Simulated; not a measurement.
# SnPt under changes of volume

One of the cells (19.814 Å³/atom); the others are scaled copies at fixed shape and fractional positions:

```
Pt Sn
1.0
     4.10140    0.00000    0.00000
    -2.05070    3.55192    0.00000
     0.00000    0.00000    5.44050
Pt Sn
2 2
Direct
  0.00000 0.00000 0.50000
  0.00000 0.00000 0.00000
  0.66667 0.33333 0.75000
  0.33333 0.66667 0.25000
```

```yaml
Program: an electronic-structure code
Functional: LDA
Potentials_or_basis: all-electron LAPW, scalar-relativistic
Cutoff: 262 eV (chosen from the basis error)
Basis_error_allowed: 0.002 eV/atom
k_mesh: 8 × 8 × 5
Occupations: fermi-dirac, width 0.05 eV
Spin: no spin polarisation
```

```tsv
volume (Å³/atom)	energy over the lowest point (meV/atom)	pressure (GPa)
18.625	25.40	9.2
19.022	?	?
19.418	0.00	1.4
19.814	0.52	-1.7
20.210	8.47	-4.6
20.607	22.96	-7.0
21.003	43.21	-9.2
```

Problem. What does the run at 19.022 Å³/atom give?

Solution. Energy over the lowest point 7.92 meV/atom; pressure 5.1 GPa.

Worked out: A Birch-Murnaghan fit of order 3 (a polynomial in V^(-2/3)) to the other rows has its minimum at 19.59 Å³/atom with B0 = V·E''(V) = 159 GPa and B' = 5.3 at fixed shape and positions, which overstates the stiffness. It gives 7.90 meV/atom at 19.022 Å³/atom, against the run's 7.92, and -dE/dV = 5.0 GPa, against 5.1.

Energies are extrapolated to zero smearing.

Cost: 7 timed runs behind this (LDA single point; inputs of 4 atoms) needed 22 to 24 s of wall time each (median 23 s), on 2 threads of Arm Neoverse V2. Launch command: `dft run input.yaml --threads 2 --pin off --max-ram 8192MiB --backend cpu --events-out ev --progress --plain --runs-dir out`. The hosts were shared with other jobs. The program was a development build.
